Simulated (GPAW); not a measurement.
GaP:

```
CELL_PARAMETERS angstrom
3.84172 0.00000 0.00000
-1.92086 3.32703 0.00000
0.00000 0.00000 6.33293
ATOMIC_POSITIONS crystal
Ga 0.33333 0.66667 0.00005
Ga 0.66667 0.33333 0.50005
P 0.33333 0.66667 0.37395
P 0.66667 0.33333 0.87395
```

Measurements of this composition are mostly on another form, of space group No. 216.

Base run:

- Program: GPAW 26.7.0
- Functional: PBEsol
- Potentials or basis: PAW data sets generated in the run's folder for this functional
- Cutoff: 600 eV
- Basis: pw
- k mesh: 8 × 8 × 4
- Occupations: fermi-dirac, width 0.05 eV
- Spin: no spin polarisation

Its results: band gap on the k mesh 1.32 eV, direct.

The run is repeated on the same cell with these changes: functional from PBEsol to TB-mBJ; potentials or basis from PAW data sets generated in the run's folder for this functional to GPAW PAW data sets for LDA (gpaw-data 1.2.1). What comes out?

Band gap on the k mesh 2.25 eV, indirect (least direct gap 2.25 eV).

Caveats: a model potential gives levels but no total energy (some runs).

A k mesh can miss the band edges.

Wall-clock times with 4 atoms in the input: PBEsol single point, 50 s on one thread of Intel Xeon at 2.5 GHz (Skylake/Cascade Lake); TB-mBJ single point, 75 s on one thread of Arm Neoverse V2. Each time covers all that its run computed. The hosts were shared, so the times are rough.
